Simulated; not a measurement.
ZrN (Fm-3m), clamped-ion strain scan

Theory: DFT PBEsol, scalar-relativistic, plane waves, PAW. Cutoff 420 eV, Γ-centred 18×18×18 k-points, Gaussian smearing of 0.15 eV. No spin polarisation. Energies are free energies at this smearing, counted from the undisturbed cell; pressure is positive in compression.

The undisturbed cell (as given, not relaxed at this level; it stands at -2.8 GPa):

```
CELL_PARAMETERS angstrom
0.00000 2.28423 2.28423
2.28423 0.00000 2.28423
2.28423 2.28423 0.00000
ATOMIC_POSITIONS crystal
Zr 0.00000 0.00000 0.00000
N 0.50000 0.50000 0.50000
```

The cell is strained by ε times the Voigt pattern (0, 0, 1, 0, 0, 0) (xx, yy, zz, yz, xz, xy; engineering shear) with fractional coordinates fixed. The cell is metallic on the mesh throughout.

| ε | ΔE (meV/atom) |
| --- | --- |
| -0.0200 | 4.7 |
| -0.0150 | 1.7 |
| -0.0100 | 0.0 |
| -0.0050 | -0.5 |
| 0.0000 | 0.0 |
| 0.0050 | 1.5 |
| 0.0100 | 4.0 |
| 0.0150 | 7.4 |
| 0.0175 | 9.4 |
| 0.0200 | 11.7 |

**Question.** Predict the stress summed along the pattern (GPa, tension positive) at each point.

**Answer.**
```csv
ε,"stress summed along the pattern (GPa, tension positive)"
-0.0200,-9.58
-0.0150,-6.19
-0.0100,-3.01
-0.0050,-0.02
0.0000,2.80
0.0050,5.45
0.0100,7.95
0.0150,10.30
0.0175,11.43
0.0200,12.52
```

Time and hardware: 10 of the runs behind this (PBEsol single point; inputs of 2 atoms) took 1.5 to 3.5 s of wall time each (median 3.4 s), on one thread (processor not recorded). The program was a development build.
